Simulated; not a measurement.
## InP under changes of volume

One of the cells (25.728 Å³/atom); the others are scaled copies at fixed shape and fractional positions:

```xyz
4
Lattice="4.1681 0.0000 0.0000 -2.0841 3.6097 0.0000 0.0000 0.0000 6.8400" Properties=species:S:1:pos:R:3 pbc="T T T"
In    0.0000    2.4065    0.0013
In    2.0841    1.2032    3.4213
P     0.0000    2.4065    2.5637
P     2.0841    1.2032    5.9837
```

Measurements of this composition are mostly on another form, of space group No. 216.

- Program: an electronic-structure code
- Functional: PBE
- Potentials or basis: NC
- Cutoff: 952 eV (not typed: the program's choice for these potentials)
- k mesh: 7 × 7 × 4
- Occupations: fermi-dirac, width 0.05 eV
- Spin: no spin polarisation

```csv
volume (Å³/atom),energy over the lowest point (meV/atom),pressure (GPa),gap on the mesh (eV),largest force (eV/Å)
24.184,?,?,?,?
24.699,24.69,4.8,0.88,0.011
25.213,11.78,3.2,0.76,0.006
25.728,3.71,1.8,0.65,0.001
26.242,0.00,0.5,0.54,0.004
26.757,0.18,-0.6,0.43,0.007
27.272,3.85,-1.6,0.32,0.011
```

Task: What does the run at 24.184 Å³/atom give?

Result: Energy over the lowest point 43.01 meV/atom; pressure 6.6 GPa; gap on the mesh 1.00 eV; largest force 0.017 eV/Å.

Worked out: A Birch-Murnaghan fit of order 3 (a polynomial in V^(-2/3)) to the other rows has its minimum at 26.47 Å³/atom with B0 = V·E''(V) = 59 GPa and B' = 4.7 at fixed shape and positions, which overstates the stiffness. It gives 43.07 meV/atom at 24.184 Å³/atom, against the run's 43.01, and -dE/dV = 6.6 GPa, against 6.6. A straight line through the other rows of the gap, of slope -5.62 eV per unit of ln V (its deformation potential), extrapolates to 1.00 eV, against the run's 1.00.

Energies are extrapolated to zero smearing.

Caveats: odd divisions of the mesh miss points on the zone boundary, where band edges often lie, so the gap on the mesh can be too wide; spin-orbit coupling is left out, which moves the levels of the heavy elements.

Time and hardware: 7 timed runs behind this (PBE single point; inputs of 4 atoms) took 7.6 to 11 s of wall time each (median 11 s), on 2 threads of Arm Neoverse V1. Launch command: `dft run input.yaml --threads 2 --pin off --max-ram 5120MiB --backend cpu --events-out ev --progress --plain --runs-dir out`. The hosts were shared, so the times are rough. The program was a development build.
